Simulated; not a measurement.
# BP: levels along high-symmetry lines

```yaml
crystal:
  lattice:
    - [0.00000, 2.26900, 2.26900]
    - [2.26900, 0.00000, 2.26900]
    - [2.26900, 2.26900, 0.00000]
  atoms:
    - { symbol: B, position: [0.00000, 0.00000, 0.00000] }
    - { symbol: P, position: [0.75000, 0.75000, 0.75000] }
```

Atoms are numbered in the order listed.

The cell is COD entry 9008835, as deposited and not checked against the literature; nothing was relaxed.

Computed with DFT, PBE, all-electron LAPW, scalar-relativistic.

Sampling and basis: a Γ-centred 15×15×15 k mesh, Fermi–Dirac smearing of 0.05 eV, basis error target 1 meV/atom, no spin polarisation.

Points in fractions of the reciprocal vectors of this cell: Γ (0, 0, 0), X (-0.5, -0.5, 0), U (-0.375, -0.375, 0.25), K (-0.375, 0, 0.375), L (0, 0, 0.5), W (-0.5, -0.25, 0.25). The path joins them by straight lines in the order Γ–X–U–K–Γ–L–W–X; legs that retrace an earlier one aren't tabulated. Energies are in eV from the top of the valence band.

Task: Metal or insulator at this level of theory?

Result: An insulator or semiconductor: gap 1.25 eV, indirect from Γ to the line Γ–X (-0.5, -0.5, 0).

Task: Tabulate bands 6 to 11, counted from the lowest band of the run, along the path.

Result: 
```csv
k (1/Å),point,band 6,band 7,band 8,band 9,band 10,band 11
0.00,Γ,-15.46,0.00,0.00,0.00,3.41,3.41
0.35,,-15.08,-1.18,-1.17,-1.17,2.78,4.99
0.69,,-13.98,-3.69,-2.73,-2.73,1.82,4.95
1.04,,-12.22,-6.55,-3.76,-3.76,1.28,2.68
1.38,X,-10.60,-8.58,-4.11,-4.11,1.34,1.66
1.51,,-10.59,-8.55,-4.40,-4.07,1.48,1.98
1.63,,-10.54,-8.46,-5.05,-3.96,1.64,3.00
1.75,,-10.52,-8.33,-5.74,-3.76,1.86,4.40
1.87,U,-10.61,-8.16,-6.22,-3.50,2.15,6.00
2.09,,-10.72,-8.04,-6.11,-3.89,3.17,6.84
2.30,,-10.78,-8.01,-5.80,-4.41,4.74,6.00
2.51,,-10.72,-8.04,-6.11,-3.89,3.17,6.84
2.72,K,-10.61,-8.16,-6.22,-3.50,2.15,6.00
3.09,,-11.99,-7.09,-5.78,-2.37,3.39,7.13
3.46,,-13.81,-4.91,-3.87,-1.08,4.56,5.09
3.82,,-15.04,-2.07,-1.49,-0.23,3.83,4.16
4.19,Γ,-15.46,0.00,0.00,0.00,3.41,3.41
4.49,,-15.18,-1.85,-0.43,-0.43,3.94,4.00
4.79,,-14.35,-4.84,-1.12,-1.12,4.00,4.76
5.09,,-13.09,-7.57,-1.59,-1.59,3.85,4.82
5.39,L,-12.13,-9.03,-1.76,-1.76,3.78,4.71
5.63,,-11.96,-8.87,-2.77,-2.12,4.07,4.74
5.88,,-11.48,-8.44,-4.52,-3.11,4.19,5.20
6.12,,-10.78,-8.01,-5.80,-4.41,4.74,6.00
6.37,W,-10.33,-8.05,-5.67,-5.47,5.33,6.76
6.54,,-10.37,-8.16,-5.45,-5.30,4.32,5.04
6.71,,-10.47,-8.36,-4.92,-4.86,2.89,3.37
6.89,,-10.57,-8.52,-4.37,-4.35,1.78,2.14
7.06,X,-10.60,-8.58,-4.11,-4.11,1.34,1.66
```

Cost: the run behind this (2 atoms in its input) took 14 s on one thread (processor not recorded). The program was a development build.
